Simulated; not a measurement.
# ThCu₂P₂

Computed with an electronic-structure code (plane waves, PAW, 420 eV cutoff): PBE, scalar-relativistic, no spin polarisation, 8×8×6 k-mesh, Gaussian smearing of 0.05 eV; PAW files: the program's generated set soft_2.

```
CELL_PARAMETERS angstrom
4.02224 0.00000 0.00000
-2.01112 3.48336 0.00000
0.00000 0.00000 6.49078
ATOMIC_POSITIONS crystal
Th 0.00000 0.00000 0.00000
Cu 0.33333 0.66667 0.63855
Cu 0.66667 0.33333 0.36145
P 0.33333 0.66667 0.26790
P 0.66667 0.33333 0.73210
```

The chain of runs began from a cell as deposited in COD, expanded in volume.

The cell has space group P-3m1 (read at 0.01 Å). In it the stress is 0.01, 0.01, 0.06, 0.00, 0.00, 0.00 GPa and the largest force component 0.004 eV/Å. Each change below starts from this cell, without further relaxation. Stress is in GPa, positive in compression, in the order xx, yy, zz, yz, xz, xy; energies are counted from the cell above.

Q: One atom was moved along a Cartesian axis, and these forces appeared. Which atom, and about how far?
| atom | Fx (eV/Å) | Fy | Fz |
| --- | --- | --- | --- |
| Th1 | 0.000 | 0.216 | -0.027 |
| Cu2 | 0.000 | -0.029 | -0.002 |
| Cu3 | 0.000 | 0.320 | 0.020 |
| P4 | 0.000 | -0.581 | 0.007 |
| P5 | 0.000 | 0.073 | 0.002 |

A: Atom 4 (P) is moved by 0.08 Å along y; the energy changes by 22.8 meV per cell.

Q: One atom was moved along a Cartesian axis, and these forces appeared. Which atom, and about how far?
| atom | Fx (eV/Å) | Fy | Fz |
| --- | --- | --- | --- |
| Th1 | 0.000 | 0.000 | 0.088 |
| Cu2 | 0.000 | 0.000 | 0.004 |
| Cu3 | 0.000 | 0.000 | 0.036 |
| P4 | 0.000 | 0.000 | 0.045 |
| P5 | 0.000 | 0.000 | -0.174 |

A: Atom 5 (P) is moved by 0.02 Å along z; the energy changes by 1.7 meV per cell.

Q: What stress follows from an engineering strain of -1 % in xx, atoms carried along?

A: 2.21, 0.61, 0.77, -0.28, 0.00, 0.00 GPa; the energy changes by 6.3 meV per cell. The gap on the mesh goes from 0.11 eV (close to the smearing width) to 0.04 eV (close to the smearing width).
```tsv
atom	Fx (eV/Å)	Fy	Fz
Th1	0.000	0.000	0.000
Cu2	0.000	0.016	-0.014
Cu3	0.000	-0.016	0.014
P4	0.000	-0.003	0.043
P5	0.000	0.003	-0.043
```
The change of the stress over the strain gives a clamped-atom stiffness of about 220 GPa for this component, a secant value that lies under the elastic constant in tension and over it in compression, by several per cent for each per cent of strain.
In a harmonic crystal the energy would rise by V(½Cε² − σ₀ε), with σ₀ the stress of the unstrained cell, = 6.3 meV, which matches.

Q: A single strain component, atoms carried along, gave the stress 0.03, 0.02, 0.07, 0.00, 0.67, -0.25. Which component, and about how large?

A: An engineering strain of -1 % in xz; the energy changes by 1.9 meV per cell.

Q: All atoms and the cell are disturbed at random:
```xyz
5
Lattice="4.0093 0.0274 -0.0392 -1.9809 3.5063 0.0465 -0.0632 0.0502 6.5554" Properties=species:S:1:pos:R:3 pbc="T T T"
Th    0.0109    0.0012   -0.0283
Cu   -0.0360    2.3513    4.2374
Cu    2.0015    1.2288    2.3763
P     0.0033    2.3609    1.7543
P     1.9507    1.2257    4.7860
```
Give the energy change, the stress and the forces.

A: 48.6 meV per cell; stress 0.32, -2.58, -2.28, -1.46, 1.37, -1.47 GPa. The gap on the mesh goes from 0.11 eV (close to the smearing width) to 0.04 eV (close to the smearing width).
| atom | Fx (eV/Å) | Fy | Fz |
| --- | --- | --- | --- |
| Th1 | -0.080 | -0.020 | 0.343 |
| Cu2 | -0.092 | 0.157 | -0.218 |
| Cu3 | 0.041 | -0.106 | -0.118 |
| P4 | 0.120 | -0.011 | 0.079 |
| P5 | 0.011 | -0.021 | -0.087 |

Q: All atoms and the cell are disturbed at random:
```
CELL_PARAMETERS angstrom
4.11422 0.01944 -0.03411
-2.04027 3.49492 -0.02852
-0.05505 -0.08493 6.37836
ATOMIC_POSITIONS crystal
Th 0.01316 0.01299 0.99421
Cu 0.34249 0.64750 0.64180
Cu 0.67109 0.35476 0.35062
P 0.32625 0.65685 0.26660
P 0.64701 0.32790 0.74677
```
Give the energy change, the stress and the forces.

A: 198.1 meV per cell; stress -1.80, 0.99, 2.07, 1.47, 0.76, -0.74 GPa. The gap on the mesh goes from 0.11 eV (close to the smearing width) to 0.23 eV.
```
atom  Fx (eV/Å)      Fy      Fz
 Th1     -0.404  -0.489   0.637
 Cu2     -0.458   0.250  -0.179
 Cu3      0.197  -0.244   0.273
  P4     -0.050   0.741   0.124
  P5      0.713  -0.258  -0.854
```

Spin–orbit coupling, which matters for such heavy elements, is left out.

Timing: 7 timed runs behind this (PBE single point; inputs of 5 atoms) took 3.8 to 21 s of wall time each (median 14 s), on 4 threads of Arm Neoverse V2. Launch command: `dft run input.yaml --threads 4 --pin off --max-ram 6144MiB --backend cpu --events-out ev --progress --plain --runs-dir out`. The hosts were shared, and the program was a development build.
